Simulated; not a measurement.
SiO2: energy along a strain

SiO2, P3_221, a = 4.915 Å, c = 5.422 Å. The program: PBE+D3(BJ), PAW, 420 eV, Γ-centred 6×6×4 mesh on 9 atoms, Gaussian smearing 0.05 eV; no spin polarisation. Cell vectors (Å): 4.915 0.000 0.000; -2.458 4.257 0.000; 0.000 0.000 5.422. The cell is strained by x per cent times the pattern (0 0 1 0 0 0) in the order xx yy zz yz xz xy (engineering shears), with fractional coordinates held. y is the free energy over the start, V0 = 12.605 Å³/atom. Points with a strain past 8.5 % were computed too (5) and aren't used here.

```tsv
x (%)	y (meV/atom)
-7.50	72.26
-3.75	?
0.00	0.00
3.75	15.63
7.50	59.27
```

Problem. Fit y = c2 x² + c3 x³ to the other rows, get the stiffness along the pattern, and predict the missing energy.

Solution. Least squares on the rows shown. y = 1.1692 x² − 0.015395 x³. The clamped-ion stiffness p·C·p = 2 × 11.69 eV × 160.2 / 12.605 Å³ = 297 GPa, which is C33 in these axes. At x = -3.75 the fit asked for gives 17.25 meV/atom. The run gave 17.15 meV/atom, so the fit is 0.10 meV/atom too high, a small miss on the scale of the series.

Compressing the quartz cell along c costs more than stretching it by the same amount, 72.26 against 59.27 meV/atom at the ends of the series, and the withheld run shows the same asymmetry at half the strain. This is the usual anharmonicity of a stiff bonded network: shortened Si–O bonds and closer O···O contacts meet steeply rising repulsion, while stretched bonds soften.

The 297 GPa is far above the measured C33 of quartz, and the likely cause is the frozen internal geometry rather than the functional. Real quartz accommodates axial strain largely by rotating nearly rigid SiO4 tetrahedra and bending the soft Si–O–Si hinges. With those motions blocked, the strain has to distort the tetrahedra themselves, so the curve probes mainly the strong Si–O bonds and the O–Si–O angles. The good prediction of the withheld energy therefore supports a smooth, weakly anharmonic energy curve along this constrained path, but not the elastic response of the mineral, whose softness comes from the framework's flexibility.

Run times: 10 of the runs behind this (PBE+D3(BJ) single point; inputs of 9 atoms) took 2.2 to 2.8 s of wall time each (median 2.5 s), on 2 threads of Intel Xeon 6975P-C (Granite Rapids) or Intel Xeon Platinum 8488C (Sapphire Rapids). Launch command: `dft run input.yaml --threads 2 --pin off --max-ram 5120MiB --backend cpu --events-out ev --progress --plain --runs-dir out`. The hosts were shared with other jobs. The program was a development build.
